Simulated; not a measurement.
**MgSc: strain energy, fitted**

MgSc, Pm-3m, a = 3.563 Å. The structure is a Materials Project entry; whether it is the stable form wasn't checked. The program: PBEsol, PAW, 420 eV, Γ-centred 12×12×12 mesh on 2 atoms, Gaussian smearing 0.10 eV; no spin polarisation. Series: biaxial strain in the a-b plane, c and atoms relaxed; x is the strain in per cent. y is the free energy over the unstrained cell, V0 = 22.618 Å³/atom.

```
x (%) y (meV/atom)
 -3.0             ?
 -2.0          2.36
 -1.0          0.62
  0.0          0.00
  1.0          0.72
  2.0          3.02
  3.0          6.95
```

Fit y = c2 x² + c3 x³ to the other rows, turn c2 into a modulus, and predict the missing energy.

Least squares on the rows shown. y = 0.6659 x² + 0.03634 x³. In eV per unit strain² c2 is 6.659; M is the biaxial modulus (E = M V0 ε²): 6.659 × 160.2 / (22.618) = 47 GPa. At x = -3.0 the fit asked for gives 5.01 meV/atom. The run gave 5.09 meV/atom, so the fit is 0.08 meV/atom too low, a small miss on the scale of the series.

Wall-clock times with 2 atoms in the input, where recorded: PBEsol single point, 4.1 s; PBEsol cell relaxation (6 runs), 39 to 50 s each. They ran on one thread (processor not recorded). This isn't a like-for-like benchmark. The program was a development build.
